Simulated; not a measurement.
**Ga2Au under pressure: fit and missing row**

Ga2Au, Fm-3m, a = 6.214 Å. The structure is a Materials Project entry; whether it is the stable form wasn't checked. The program: PBE, PAW, 420 eV, Γ-centred 12×12×12 mesh on 3 atoms, Gaussian smearing 0.10 eV; no spin polarisation. Cell and atoms are relaxed at each pressure, and no other structure is tried, so the rows at high pressure may lie past a change of phase.

```
V (Å³/atom) P (GPa)
     15.208    39.93
     16.716    19.99
     17.919    10.00
          ?     5.00
     19.415     2.00
     19.991    -0.05
     20.650    -2.00
```

**Question.** Take V0 = 19.991 Å³/atom, count pressures from its P0 = -0.05 GPa, fit the third-order Birch–Murnaghan form to the other rows, and predict the missing volume.

**Answer.** With the Eulerian strain f = ½[(V0/V)^(2/3) − 1] and y = (P − P0)/[3f(1 + 2f)^(5/2)], the form is the line y = B0 + 1.5 B0 (B0′ − 4) f. Rows (f, y): 0.09999, 84.5; 0.06334, 78.3; 0.03784, 73.8; 0.00984, 66.1; -0.01070, 64.1. Means f = 0.04006, y = 73.360; Σ(Δf)² = 0.007628, ΣΔfΔy = 1.471; the slope is their ratio. y = 65.63 + 192.8 f GPa, so B0 = 65.6 GPa and B0′ = 4 + 2 × (192.8)/(3 × 65.63) = 5.96. P = 5.00 GPa is met at f = 0.02168 (y = 69.81), so V = V0 (1 + 2f)^(−3/2) = 18.758 Å³/atom. The run gave 18.767 Å³/atom, so the fit is 0.009 Å³/atom too low, within the rms miss on the fitted rows (0.012 Å³/atom).

Spin–orbit coupling is left out, which can shift energies with elements as heavy as these.

Run times: 7 of the runs behind this (inputs of 3 atoms) took 10 to 20 s of wall time each (median 11 s), on one thread (processor not recorded). Among them: PBE cell relaxation, 20 s. The program was a development build.
